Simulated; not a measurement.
# SnP, vacancy hop by nudged elastic band

Input:

```yaml
crystal:
  lattice:
    - [0.0, 7.727922, 6.4e-07]
    - [7.727922, 0.0, 6.4e-07]
    - [5.79594225, 5.79594225, -9.02145504]
  atoms:
    - { symbol: Sn, position: [0.00207351, 0.0057687, -0.00247104] }
    - { symbol: P, position: [0.21685461, 0.20995645, 0.04849055] }
    - { symbol: Sn, position: [-0.00457924, -0.00138535, 0.33400288] }
    - { symbol: P, position: [0.21609331, 0.21579617, 0.37831365] }
    - { symbol: Sn, position: [0.00156349, -0.00253041, 0.66440626] }
    - { symbol: P, position: [0.20954787, 0.21346684, 0.71601964] }
    - { symbol: Sn, position: [0.00136318, 0.50288458, -0.00330423] }
    - { symbol: Sn, position: [-7.394e-05, 0.49860662, 0.33351074] }
    - { symbol: P, position: [0.21447795, 0.7205862, 0.37893908] }
    - { symbol: Sn, position: [0.00158014, 0.51088626, 0.66333752] }
    - { symbol: P, position: [0.21214801, 0.71420881, 0.71234234] }
    - { symbol: Sn, position: [0.5027632, -0.00287551, 0.00011582] }
    - { symbol: P, position: [0.7144379, 0.21675634, 0.044748] }
    - { symbol: Sn, position: [0.49340986, -0.01104269, 0.34112995] }
    - { symbol: P, position: [0.71518713, 0.21437406, 0.38037592] }
    - { symbol: Sn, position: [0.50239807, -0.00430455, 0.67009197] }
    - { symbol: P, position: [0.71861917, 0.2104913, 0.71501437] }
    - { symbol: Sn, position: [0.49828141, 0.50188152, 0.00029586] }
    - { symbol: P, position: [0.70866181, 0.71286365, 0.05258418] }
    - { symbol: Sn, position: [0.49730605, 0.49723564, 0.3334879] }
    - { symbol: P, position: [0.71294815, 0.71522754, 0.38029398] }
    - { symbol: Sn, position: [0.50018274, 0.50114183, 0.66356846] }
    - { symbol: P, position: [0.71894123, 0.72017052, 0.7123966] }
kpoints:
  mp_grid: { grid: [2, 2, 2] }
magnetization:
  spin_polarized: false
scf:
  occupations: { method: fermi_dirac, width: 0.05 }
hamiltonian:
  pseudopotentials: { kind: paw }
  xc: pbe
basis:
  ecutwfc: 420
neb:
  images: 3
  relax_end_points: true
  climbing: true
  f_tol: 0.1
  max_iterations: 40
  order_check: false
  final_atoms:
    - { symbol: Sn, position: [0.00207351, 0.0057687, -0.00247104] }
    - { symbol: P, position: [0.2116159, -0.28228086, 0.04837792] }
    - { symbol: Sn, position: [-0.00457924, -0.00138535, 0.33400288] }
    - { symbol: P, position: [0.21609331, 0.21579617, 0.37831365] }
    - { symbol: Sn, position: [0.00156349, -0.00253041, 0.66440626] }
    - { symbol: P, position: [0.20954787, 0.21346684, 0.71601964] }
    - { symbol: Sn, position: [0.00136318, 0.50288458, -0.00330423] }
    - { symbol: Sn, position: [-7.394e-05, 0.49860662, 0.33351074] }
    - { symbol: P, position: [0.21447795, 0.7205862, 0.37893908] }
    - { symbol: Sn, position: [0.00158014, 0.51088626, 0.66333752] }
    - { symbol: P, position: [0.21214801, 0.71420881, 0.71234234] }
    - { symbol: Sn, position: [0.5027632, -0.00287551, 0.00011582] }
    - { symbol: P, position: [0.7144379, 0.21675634, 0.044748] }
    - { symbol: Sn, position: [0.49340986, -0.01104269, 0.34112995] }
    - { symbol: P, position: [0.71518713, 0.21437406, 0.38037592] }
    - { symbol: Sn, position: [0.50239807, -0.00430455, 0.67009197] }
    - { symbol: P, position: [0.71861917, 0.2104913, 0.71501437] }
    - { symbol: Sn, position: [0.49828141, 0.50188152, 0.00029586] }
    - { symbol: P, position: [0.70866181, 0.71286365, 0.05258418] }
    - { symbol: Sn, position: [0.49730605, 0.49723564, 0.3334879] }
    - { symbol: P, position: [0.71294815, 0.71522754, 0.38029398] }
    - { symbol: Sn, position: [0.50018274, 0.50114183, 0.66356846] }
    - { symbol: P, position: [0.71894123, 0.72017052, 0.7123966] }
```

Run with:

```bash
dft run input.yaml --threads 4 --pin off --max-ram 8192MiB --backend cpu --events-out ev --progress --plain --runs-dir out
```

Origin of the cell: a database entry, scaled a little.

The cell is 2×2×3 cells of SnP with one P taken out; atom 2 (P) hops into the empty site, 3.81 Å away before the end points are relaxed. All atoms were shaken by about 0.02 Å first.

Output (shortened):

```
SCF iter   1: F=—  HF=-80602.522599 eV  Δρ=2.64e-3  dr2=8.50e-2  defer=46
SCF iter   2: F=—  HF=-80602.498781 eV  Δρ=1.48e-3  dr2=3.27e-2  defer=64
SCF iter   3: F=—  HF=-80602.493925 eV  Δρ=7.74e-4  dr2=5.49e-3  defer=64
[… 3 lines left out …]
SCF iter   7: F=—  HF=-80602.492238 eV  Δρ=1.12e-5  dr2=1.52e-6  defer=88
SCF iter   8: F=—  HF=-80602.492238 eV  Δρ=4.91e-6  dr2=2.65e-7  defer=88
SCF iter   9: F=-80602.492238 eV  HF=-80602.492238 eV  Δρ=1.37e-6  dr2=3.03e-8
NEB iter   1: max|band force component| = 1.188e1 eV/Å  barrier→ = 6.1382 eV  barrier← = 6.1381 eV  Δτ_max = 0.2000 Å  (48 SCF iters)
NEB iter   2: max|band force component| = 4.845e0 eV/Å  barrier→ = 2.8464 eV  barrier← = 2.8463 eV  Δτ_max = 0.1933 Å  (25 SCF iters)
NEB iter   3: max|band force component| = 2.161e0 eV/Å  barrier→ = 1.6557 eV  barrier← = 1.6556 eV  Δτ_max = 0.1901 Å  (24 SCF iters)
NEB iter   4: max|band force component| = 6.906e-1 eV/Å  barrier→ = 1.0854 eV  barrier← = 1.0853 eV  Δτ_max = 0.1975 Å  (25 SCF iters)
NEB iter   5: max|band force component| = 2.273e-1 eV/Å  barrier→ = 0.9626 eV  barrier← = 0.9625 eV  CI = image 2  Δτ_max = 0.1995 Å  (22 SCF iters)
NEB iter   6: max|band force component| = 4.147e-1 eV/Å  barrier→ = 0.9890 eV  barrier← = 0.9889 eV  CI = image 2  Δτ_max = 0.0998 Å  (23 SCF iters)
NEB iter   7: max|band force component| = 2.772e-1 eV/Å  barrier→ = 0.9606 eV  barrier← = 0.9605 eV  CI = image 2  Δτ_max = 0.1984 Å  (20 SCF iters)
NEB iter   8: max|band force component| = 4.464e-1 eV/Å  barrier→ = 1.0005 eV  barrier← = 1.0004 eV  CI = image 2  Δτ_max = 0.1984 Å  (23 SCF iters)
NEB iter   9: max|band force component| = 2.538e-1 eV/Å  barrier→ = 0.9525 eV  barrier← = 0.9524 eV  CI = image 2  Δτ_max = 0.1982 Å  (23 SCF iters)
NEB iter  10: max|band force component| = 4.261e-1 eV/Å  barrier→ = 0.9881 eV  barrier← = 0.9880 eV  CI = image 2  Δτ_max = 0.2000 Å  (23 SCF iters)
NEB iter  11: max|band force component| = 2.570e-1 eV/Å  barrier→ = 0.9482 eV  barrier← = 0.9481 eV  CI = image 2  Δτ_max = 0.1965 Å  (24 SCF iters)
NEB iter  12: max|band force component| = 2.082e-1 eV/Å  barrier→ = 0.9394 eV  barrier← = 0.9393 eV  CI = image 2  Δτ_max = 0.2000 Å  (24 SCF iters)
NEB iter  13: max|band force component| = 1.881e-1 eV/Å  barrier→ = 0.9409 eV  barrier← = 0.9408 eV  CI = image 2  Δτ_max = 0.1969 Å  (24 SCF iters)
NEB iter  14: max|band force component| = 9.331e-2 eV/Å  barrier→ = 0.9314 eV  barrier← = 0.9313 eV  CI = image 2  Δτ_max = 0.1998 Å  (23 SCF iters)
NEB iter  15: max|band force component| = 8.252e-1 eV/Å  barrier→ = 0.9394 eV  barrier← = 0.9394 eV  CI = image 2  Δτ_max = 0.1976 Å  (8 SCF iters)
NEB iter  16: max|band force component| = 2.239e-1 eV/Å  barrier→ = 0.9708 eV  barrier← = 0.9707 eV  CI = image 2  Δτ_max = 0.1983 Å  (25 SCF iters)
NEB iter  17: max|band force component| = 1.009e-1 eV/Å  barrier→ = 0.9341 eV  barrier← = 0.9340 eV  CI = image 2  Δτ_max = 0.1969 Å  (23 SCF iters)
NEB iter  18: max|band force component| = 1.368e-1 eV/Å  barrier→ = 0.9336 eV  barrier← = 0.9335 eV  CI = image 2  Δτ_max = 0.1991 Å  (24 SCF iters)
NEB iter  19: max|band force component| = 9.586e-2 eV/Å  barrier→ = 0.9370 eV  barrier← = 0.9369 eV  CI = image 2  Δτ_max = 0.0000 Å  (23 SCF iters)
--- NEB band (5 images, 19 band iterations, 454 SCF iterations, 78 more in tests of the images' electronic states and relaxations of end points) ---
  forward barrier  = 0.936998 eV
  backward barrier = 0.936912 eV
  lagrangian_above_aufbau_ev (what the smearing adds, to first order; not taken off the barriers): saddle image -0.026228 eV, end points -0.031001 and -0.031160 eV
  climbing image's point = of an order that was not read
  energies are F+E_penalty+E_count in eV, relative to image 0
  image     s (Å)  Δ vs image 0  max|band force component| (eV/Å)
      0    0.0000      0.000000                                 —
      1    1.3252      0.722130                          1.510e-2
  *   2    2.6504      0.936998                          9.586e-2
      3    3.8974      0.621584                          1.402e-2
      4    5.1442      0.000086                                 —
```

The converged band:

| image | path over all atoms (Å) | ΔF (eV) | P x | y | z (Å) |
| --- | --- | --- | --- | --- | --- |
| 0 | 0.00 | 0.000 | 1.93 | 1.92 | -0.44 |
| 1 | 1.33 | 0.722 | 1.12 | 1.91 | -0.62 |
| 2 | 2.65 | 0.937 | -0.10 | 1.89 | -1.07 |
| 3 | 3.90 | 0.622 | -1.23 | 1.90 | -0.62 |
| 4 | 5.14 | 0.000 | -1.93 | 1.92 | -0.45 |

Highest image (2), forces in eV/Å:

```xyz
23
Lattice="0.000 7.728 0.000 7.728 0.000 0.000 5.796 5.796 -9.021" Properties=species:S:1:pos:R:3:forces:R:3 pbc="T T T" image=2
Sn   -0.023   -0.268    0.201   -0.084   -0.051    0.028
P    -0.097    1.891   -1.070    0.090   -0.012    0.048
Sn    1.807    1.911   -3.158    0.000    0.011   -0.031
P     3.868    3.875   -3.223    0.013    0.000   -0.020
Sn    3.855    3.849   -5.822   -0.009    0.039   -0.034
P     5.796    5.770   -6.279    0.007    0.027    0.011
Sn    3.864    0.158   -0.002    0.018    0.014   -0.007
Sn    5.894    1.910   -3.227   -0.016    0.015    0.020
P     7.731    3.946   -3.487   -0.004    0.020    0.023
Sn    7.777    3.900   -6.033    0.010    0.029    0.018
P     9.717    5.751   -6.388    0.018    0.004   -0.011
Sn   -0.007    4.086    0.198   -0.077    0.068   -0.015
P     1.996    5.818   -0.379    0.045   -0.003    0.025
Sn    1.960    5.805   -3.085   -0.049   -0.032   -0.023
P     3.872    7.712   -3.344   -0.004    0.019   -0.010
Sn    3.846    7.731   -5.942   -0.001   -0.043   -0.027
P     5.791    9.685   -6.249   -0.025   -0.006    0.033
Sn    3.861    3.735    0.057    0.014   -0.007   -0.023
P     5.717    5.801   -0.404   -0.022   -0.010   -0.015
Sn    5.772    5.801   -3.088    0.047   -0.040    0.029
P     7.737    7.648   -3.630    0.003   -0.010    0.009
Sn    7.783    7.684   -6.190    0.003   -0.037   -0.011
P     9.691    9.707   -6.295    0.021    0.006   -0.017
```

Barrier of this path: 0.94 eV forwards, 0.94 eV backwards, after 19 band iterations.

Caveats: no moments, though an odd count or open d shells may carry them; the k mesh is coarse if the cell is a metal; a small cell with a neutral vacancy and no spin, whose shape can make like sites unlike; the cell is held at a rescaled volume, and strain moves barriers; the hop was drawn among near neighbours and need not be the easiest path; few images and a loose tolerance, and neither the top nor the ends were tested for their order.

Time: 10 min on 4 threads of Intel(R) Xeon(R) Platinum 8375C CPU @ 2.90GHz (Ice Lake) (shared host), peak memory 2.9 GiB, from the program's own first density.
